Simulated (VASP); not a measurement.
MnSn2:

```
CELL_PARAMETERS angstrom
-3.32950 3.32950 2.72350
3.32950 -3.32950 2.72350
3.32950 3.32950 -2.72350
ATOMIC_POSITIONS crystal
Sn 0.83770 0.66230 0.50000
Sn 0.33770 0.83770 0.17540
Sn 0.16230 0.33770 0.50000
Sn 0.66230 0.16230 0.82460
Mn 0.75000 0.75000 0.00000
Mn 0.25000 0.25000 0.00000
```

| Item | Value |
| --- | --- |
| Program | VASP 6.6.1 |
| Task | single point |
| Functional | PBE |
| Potentials or basis | VASP PAW PBE potentials, release 64 (Sn_d, Mn_pv) |
| Cutoff | 520 eV |
| k mesh | 6 × 6 × 6 |
| Occupations | fermi-dirac, width 0.05 eV |
| Spin | collinear spin, ferromagnetic start |
| Starting moments | [0.0, 0.0, 0.0, 0.0, 4.0, 4.0] μB |

On this cell: pressure -1.0 GPa; largest force 0.172 eV/Å; net moment 4.51 μB per cell; site moments Sn -0.11; Mn +2.51 μB; band gap on the k mesh none (metal or under the smearing width).

The same run follows on a disturbed copy (atoms moved at random, drawn with an rms of 0.05 Å):

```
Sn Mn
1.0
    -3.32950    3.32950    2.72350
     3.32950   -3.32950    2.72350
     3.32950    3.32950   -2.72350
Sn Mn
4 2
Direct
  0.84514 0.66686 0.50618
  0.33182 0.83748 0.16791
  0.15203 0.33260 0.48865
  0.66424 0.16298 0.83256
  0.75514 0.75779 0.00017
  0.23659 0.24047 0.00345
```

What changes?

The energy (extrapolated to zero smearing) moves by +9.8 meV/atom; pressure -0.6 GPa; largest force 0.577 eV/Å; net moment 4.49 μB per cell; site moments Sn -0.11, -0.10; Mn +2.49 μB; band gap on the k mesh none (metal or under the smearing width).

Forces in eV/Å, atoms in the order of the input:
```
Sn   0.065 -0.418 -0.104
Sn  -0.103  0.244 -0.075
Sn   0.141  0.545  0.035
Sn   0.098 -0.287  0.055
Mn  -0.073 -0.019 -0.469
Mn  -0.128 -0.065  0.559
```

Stress tensor (GPa, compression positive):
```
-0.63 -0.03 -0.01
-0.03 -0.68 -0.07
-0.01 -0.07 -0.45
```

Time and hardware: of two timed runs behind this (PBE single point; inputs of 6 atoms), the shorter needed 3.4 min of wall time and the longer 12 min, on one MPI rank of Intel Xeon 6975P-C (Granite Rapids). Launch command: `mpirun -np 1 vasp_std > vasp.out`. The hosts were shared, so the times are rough.
